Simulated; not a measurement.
Fe2As

Computed with an electronic-structure code (plane waves, PAW, 420 eV cutoff): PBE with spin–orbit coupling, two-component spinors, Γ-centred 8×8×6 mesh, 0.05 eV Gaussian smearing; PAW files: the program's generated set soft_2.

```
Fe As
1.0
     3.67342    0.00000    0.00000
     0.00000    3.67342    0.00000
     0.00000    0.00000    5.76692
Fe As
4 2
Direct
  0.00000 0.00000 0.00000
  0.50000 0.50000 0.00000
  0.00000 0.50000 0.31479
  0.50000 0.00000 0.68521
  0.00000 0.50000 0.73525
  0.50000 0.00000 0.26475
```

The chain of runs began from a cell as deposited in COD, expanded in volume.

Magnetic state: ferromagnetic, site spin moments Fe 0.78, 2.38 μB, along [001] (Cartesian), which lowers the symmetry.

Question: Which orbitals carry the states at the Fermi level, and how many states are there?

Answer: Within 0.1 eV of it: Fe 3d 94 % (shares among the projected shells). The density of states at the Fermi level is about 5.3 states/eV per cell, averaged over 0.3 eV.

Density of states (tetrahedra, averaged over 0.3 eV; states/eV per cell of 6 atoms; energy in eV from the Fermi level; projections on Löwdin-orthogonalised atomic orbitals, summed over sites):

```tsv
E	total	Fe 3d	As 4p	Fe 4s	As 4s	Fe 3p
-5.80	0.9	0.3	0.4	0.1	0.0	0.0
-5.50	2.0	0.6	1.0	0.2	0.1	0.0
-5.20	3.1	1.1	1.6	0.3	0.1	0.0
-4.90	4.1	1.8	2.0	0.2	0.0	0.0
-4.60	6.9	3.5	3.0	0.2	0.0	0.0
-4.30	4.1	1.9	1.9	0.1	0.0	0.0
-4.00	5.0	2.2	2.5	0.1	0.0	0.0
-3.70	2.5	1.5	0.9	0.1	0.0	0.0
-3.40	6.4	5.5	0.5	0.2	0.0	0.0
-3.10	5.3	4.4	0.5	0.2	0.0	0.0
-2.80	6.4	5.5	0.4	0.2	0.0	0.0
-2.50	10.0	9.0	0.3	0.3	0.1	0.0
-2.20	7.7	6.9	0.4	0.2	0.0	0.0
-1.90	7.4	6.6	0.4	0.1	0.0	0.0
-1.60	6.8	6.1	0.4	0.1	0.0	0.0
-1.30	9.1	8.2	0.4	0.1	0.1	0.0
-1.00	7.2	6.6	0.3	0.1	0.1	0.0
-0.70	10.4	9.7	0.4	0.1	0.1	0.0
-0.40	5.9	5.4	0.3	0.0	0.0	0.0
-0.10	4.9	4.5	0.2	0.0	0.0	0.0
0.20	5.9	5.3	0.3	0.1	0.0	0.0
0.50	8.1	6.9	0.7	0.2	0.1	0.0
0.80	9.1	7.9	0.8	0.1	0.1	0.0
1.10	5.0	3.9	0.7	0.1	0.1	0.0
1.40	3.5	2.4	0.8	0.1	0.1	0.0
1.70	4.5	2.9	1.1	0.2	0.2	0.0
2.00	2.9	1.6	0.9	0.1	0.1	0.0
2.30	2.4	1.2	0.9	0.1	0.1	0.0
2.60	2.0	0.9	0.8	0.1	0.1	0.0
2.90	1.3	0.5	0.5	0.1	0.1	0.0
3.20	1.1	0.4	0.3	0.2	0.1	0.0
3.50	1.2	0.3	0.3	0.3	0.1	0.0
3.80	1.5	0.2	0.2	0.5	0.1	0.0
4.10	2.0	0.3	0.3	0.7	0.2	0.0
4.40	2.4	0.3	0.4	0.9	0.2	0.0
4.70	2.2	0.2	0.3	0.8	0.2	0.0
5.00	1.9	0.2	0.3	0.7	0.1	0.0
```

Site moments are of spin, integrated over Gaussian weights of 0.5 Å, which gives about a tenth less on f atoms than spheres do. Only parallel moments were tried, so the real magnetic order may be another.

Run time: the run behind this (6 atoms in its input, 3 SCF iterations) needed 6 min (wall time) on 4 threads of Arm Neoverse V2, with a peak memory of 2.5 GiB. Command: `dft run input.yaml --threads 4 --pin off --max-ram 7168MiB --backend cpu --events-out ev --progress --plain --runs-dir out`. The host was shared, so the time is rough. The program was a development build.
